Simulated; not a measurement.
# Two structures of TiCo3 under several functionals

Plane-wave DFT with scalar-relativistic PAW potentials (420 eV, r2SCAN 500 eV). Each structure was relaxed within its symmetry at each level.
A. Pm-3m, 4 atoms in the computed cell, a = 3.605 Å; sites (symmetry × multiplicity) Ti m-3m × 1, Co 4/mm.m × 3
B. Pm-3n, 8 atoms in the computed cell, a = 4.605 Å; sites (symmetry × multiplicity) Ti m-3. × 2, Co -4m.2 × 6
(cells at PBE)

Problem. Does the choice of functional change which is lower?

Solution.
| level | E(B) − E(A) (meV/atom) | V(A) (Å³/atom) | V(B) (Å³/atom) |
| --- | --- | --- | --- |
| PBE | 136 | 11.71 | 12.21 |
| r2SCAN | 45 | 11.53 | 12.12 |

No: at every level A is lower; the difference varies by 91 meV/atom between levels.

The state reached may not be the lowest one. Magnetic cells started from one order each; another order can shift an energy by tens of meV per atom.

Timing: 4 timed runs behind this (inputs of 4 to 8 atoms) needed 1.8 to 16 min of wall time each, on one thread of Arm Neoverse N1 or Intel Xeon 6975P-C (Granite Rapids), where recorded. Some hosts were shared, so the times are rough. The program was a development build.
